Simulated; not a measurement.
**CdTe: from supercell energies to defect levels (Sr on the Cd site)**

Computed with an electronic-structure code, DFT PBE, scalar-relativistic, plane waves, PAW. Settings: 420 eV cutoff, 2×2×2 k-mesh, shifted by half a step, Gaussian smearing of 0.01 eV, collinear spin in charge +1, -1 alone.

Host crystal, relaxed:

```yaml
crystal:
  lattice:
    - [0.00000, 3.30963, 3.30963]
    - [3.30963, 0.00000, 3.30963]
    - [3.30963, 3.30963, 0.00000]
  atoms:
    - { symbol: Cd, position: [0.00000, 0.00000, 0.00000] }
    - { symbol: Te, position: [0.25000, 0.25000, 0.25000] }
```

The Sr on the Cd site was set at (0.000, 0.000, 0.000) of the host cell, in a supercell of 32 sites (1160 Å³), relaxed at fixed cell in each charge q. The host's Kohn–Sham gap is 0.58 eV and its static dielectric constant 12.6 (mean). For each charge: the supercell's free energy over the neutral one with q electrons exchanged at the valence band top, F(q) − F(0) + qE_v; the image-charge term; and the term that aligns the potential far from the defect with the host's.

Spin-orbit coupling is left out, which matters for the bands and energies of heavy elements.

```json
{"q": "+1", "F(q) − F(0) + qE_v (eV)": "0.250", "image charge (eV)": "0.157", "alignment (eV)": "-0.025"}
{"q": "0", "F(q) − F(0) + qE_v (eV)": "0.000", "image charge (eV)": "0.000", "alignment (eV)": "0.000"}
{"q": "-1", "F(q) − F(0) + qE_v (eV)": "1.919", "image charge (eV)": "0.157", "alignment (eV)": "-0.118"}
```

**Question.** Add the terms and find the levels between neighbouring charges, ε(q/q′) = [A(q′) − A(q)]/(q − q′), with and without the two corrections.

**Answer.** A(q): 0.383 eV for +1, 0.000 eV for 0, 1.958 eV for -1.
| level | corrected (eV over E_v) | uncorrected (eV) |
| --- | --- | --- |
| (+1/0) | -0.38 | -0.25 |
| (0/-1) | 1.96 | 1.92 |

As a check, a point charge in a simple cubic cell of this volume has q²αe²/(2εL) = 0.154 q² eV (e² = 14.40 eV Å, α = 2.837, L = 10.51 Å); the shape of the real cell can change it somewhat. The term grows as q², so it pushes donor levels down and acceptor levels up. The program doubts the alignment for q = +1, -1, so levels beside it are uncertain by about that term.

**Question.** Which of these charges is lowest with the Fermi level at the valence band top, at mid-gap and at the conduction band bottom?

**Answer.** The line A(q) + qE_F that lies lowest gives the charge: 0 at E_F = 0.00 eV, 0 at E_F = 0.29 eV, 0 at E_F = 0.58 eV. (+1/0) and (0/-1) fall outside this Kohn–Sham gap, so the change of charge isn't reached within it; the real gap is usually wider and may hold a localised level, while a level that comes from a carrier in the host's bands only marks the band edge and moves with it. In charge +1, -1 the cell has partly filled levels, from a carrier spread over the host's bands, a defect level that the small cell broadens into a band, or a degenerate defect level that the symmetric start can't split, so the levels beside it are doubtful. In charge +1 the extra carrier may sit in the host's bands, sampled away from their edge; a term of -0.38 eV would put the level beside it at that edge (it also undoes corrections that don't apply to a spread carrier) and isn't included above. In charge -1 the extra carrier may sit in the host's bands, sampled away from their edge; a term of -1.37 eV would put the level beside it at that edge (it also undoes corrections that don't apply to a spread carrier) and isn't included above. Charges beyond those computed could lie lower near the band edges.

**Question.** The neutral defect forms at -1.61 eV with atoms taken from and returned to the elements. What are the formation energies at those three Fermi levels, and what share of sites would hold the defect at 1200 K with E_F at mid-gap, if the host still stood at that temperature?

**Answer.** E_f = E_f(0) + A(q) + qE_F = -1.61, -1.61, -1.61 eV. With E_f this low the dilute formula fails: it would go in as a solid solution, not as isolated defects, or these chemical potentials lie outside the host's range of stability. Both elements stand at their elemental potentials, a limit that the host or competing compounds often put out of reach. The small cell and the narrow Kohn–Sham gap leave errors of tenths of an eV or more.

Among the three charges computed, the neutral state is lowest at all the Fermi levels examined, as expected for an isovalent substitution. Sr from group 2 and Cd from group 12 both give up two s electrons to the Te framework, so Sr replaces Cd²⁺ as Sr²⁺ and leaves neither a hole nor an electron to bind. The calculation therefore gives no sign that Sr by itself dopes CdTe.

The nominal levels at -0.38 and 1.96 eV are better read as the cost of placing carriers in host bands than as ionisation energies of Sr. The larger offset on the electron side probably reflects the steep, s-like conduction band of CdTe, which rises faster away from its minimum than the heavier, Te p-derived valence bands fall from their maximum.

The formation energy of -1.61 eV suggests that strong, largely ionic Sr–Te bonding outweighs the strain of fitting a larger cation into the Cd site. The same affinity favours rocksalt SrTe, so solubility has to be judged against that phase rather than against elemental Sr.

Time and hardware: 7 of the runs behind this took 2.9 s to 7.7 min of wall time each (median 12 s), on 1 to 4 threads of Intel Xeon 6975P-C (Granite Rapids) or Intel Xeon at 2.5 GHz (Skylake/Cascade Lake), where recorded. Among them: PBE single point, 12 s on 4 threads; PBE relaxation (3 runs), 4.1 to 7.7 min each on 4 threads. Launch command of the longest: `dft run input.yaml --threads 4 --pin off --max-ram 10240MiB --backend cpu --events-out ev --progress --plain --runs-dir out`. This isn't a like-for-like benchmark. Some machines were shared with other jobs. The program was a development build.
